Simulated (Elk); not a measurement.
# Density of states of LiO

Space group P4/mmm (No. 123). a = 2.672 Å, b = 2.672 Å, c = 2.132 Å, α = 90.00°, β = 90.00°, γ = 90.00°
```json
{"atom": "Li", "site": "1a", "symmetry": "4/mmm", "x": "0.0000", "y": "0.0000", "z": "0.0000"}
{"atom": "O", "site": "1d", "symmetry": "4/mmm", "x": "0.5000", "y": "0.5000", "z": "0.5000"}
```

The runs use the primitive cell with vectors (2.672, 0.000, 0.000), (0.000, 2.672, 0.000), (0.000, 0.000, 2.132) Å, to which the k mesh refers.

The structure is tetragonal, space group P4/mmm (No. 123). Conventional cell: a = 2.672 Å, b = 2.672 Å, c = 2.132 Å, α = 90.00°, β = 90.00°, γ = 90.00°. Li (site symmetry 4/mmm) has 2 Li at 2.13 Å and 8 O at 2.17 Å as nearest neighbours. Around O (site symmetry 4/mmm) lie 2 O at 2.13 Å and 8 Li at 2.17 Å.

Structure from Materials Project entry mp-1097030 (possibly hypothetical), not relaxed further.

Method: DFT, PBE, all-electron APW+lo, Dirac cores, scalar-relativistic bands (Elk 11.2.3 with local patches).

Settings: a Γ-centred 12×12×15 k mesh, Fermi–Dirac smearing of 0.0272 eV, R·Kmax = 8 on the mean sphere radius, lmax = 10, no spin polarisation; no run of a second program bears this one out, and levels, gaps and moments can depend on Elk's basis and start.

States per eV and cell, averaged over 0.6 eV, from -5.5 to 3.0 eV, with energies (bin centres) from the Fermi level; empty bins are left out. The partial columns, the largest 5 alone, are parts inside the muffin-tin spheres by angular momentum, or the part between the spheres (interstitial), summed over atoms of an element.

| E (eV) | total | O p | interstitial | Li p | O s | Li s |
| --- | --- | --- | --- | --- | --- | --- |
| -5.3 | 0.04 | 0.03 | 0.01 | 0.00 | 0.00 | 0.00 |
| -4.8 | 0.40 | 0.28 | 0.10 | 0.01 | 0.00 | 0.01 |
| -4.2 | 0.89 | 0.60 | 0.24 | 0.02 | 0.01 | 0.02 |
| -3.6 | 0.97 | 0.65 | 0.26 | 0.03 | 0.01 | 0.02 |
| -3.0 | 1.07 | 0.74 | 0.27 | 0.03 | 0.01 | 0.02 |
| -2.4 | 1.10 | 0.78 | 0.26 | 0.03 | 0.01 | 0.01 |
| -1.9 | 1.18 | 0.87 | 0.24 | 0.03 | 0.01 | 0.01 |
| -1.3 | 1.13 | 0.89 | 0.20 | 0.02 | 0.01 | 0.00 |
| -0.7 | 1.12 | 0.91 | 0.17 | 0.01 | 0.01 | 0.00 |
| -0.1 | 0.94 | 0.80 | 0.12 | 0.01 | 0.01 | 0.00 |
| 0.5 | 0.54 | 0.47 | 0.06 | 0.00 | 0.00 | 0.00 |
| 1.0 | 0.26 | 0.23 | 0.02 | 0.00 | 0.00 | 0.00 |
| 1.6 | 0.36 | 0.32 | 0.03 | 0.00 | 0.00 | 0.00 |
| 2.2 | 0.38 | 0.35 | 0.02 | 0.00 | 0.00 | 0.00 |
| 2.8 | 0.01 | 0.01 | 0.00 | 0.00 | 0.00 | 0.00 |

**Question.** Which of the resolved shells contributes most within 0.3 eV of the Fermi level?

**Answer.** O p, with 86 % of all states there; O s follows with 1 %.

The Elk run behind this (2 atoms in its input) needed 85 s (wall time) on one thread (processor not recorded).
